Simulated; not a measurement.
# Zr2Au under changes of volume

One of the cells (20.520 Å³/atom); the others are scaled copies at fixed shape and fractional positions:

```
Au Zr
1.0
    -1.63600    1.63600    5.75000
     1.63600   -1.63600    5.75000
     1.63600    1.63600   -5.75000
Au Zr
1 2
Direct
  0.00000 0.00000 0.00000
  0.66000 0.66000 0.00000
  0.34000 0.34000 0.00000
```

- Program: an electronic-structure code
- Functional: PBE
- Potentials or basis: built-in PAW
- Cutoff: 420 eV (not typed: the program's choice for these potentials)
- k mesh: 11 × 11 × 11
- Occupations: fermi-dirac, width 0.05 eV
- Spin: no spin polarisation

```tsv
volume (Å³/atom)	energy over the lowest point (meV/atom)	pressure (GPa)	largest force (eV/Å)
19.289	86.02	14.9	0.146
19.699	?	?	?
20.109	28.25	7.9	0.103
20.520	11.82	5.0	0.087
20.930	2.63	2.3	0.074
21.341	0.00	-0.1	0.065
21.751	3.28	-2.3	0.059
```

Task: What does the run at 19.699 Å³/atom give?

Result: Energy over the lowest point 52.69 meV/atom; pressure 11.2 GPa; largest force 0.122 eV/Å.

Worked out: A Birch-Murnaghan fit of order 3 (a polynomial in V^(-2/3)) to the other rows has its minimum at 21.31 Å³/atom with B0 = V·E''(V) = 121 GPa and B' = 4.3 at fixed shape and positions, which overstates the stiffness. It gives 52.69 meV/atom at 19.699 Å³/atom, against the run's 52.69, and -dE/dV = 11.2 GPa, against 11.2.

Energies are extrapolated to zero smearing.

Timing: 7 timed runs behind this (PBE single point; inputs of 3 atoms) took 4.9 to 8.6 s of wall time each (median 5.6 s), on 2 threads of Arm Neoverse V1. Launch command: `dft run input.yaml --threads 2 --pin off --max-ram 5120MiB --backend cpu --events-out ev --progress --plain --runs-dir out`. The hosts were shared, and the program was a development build.
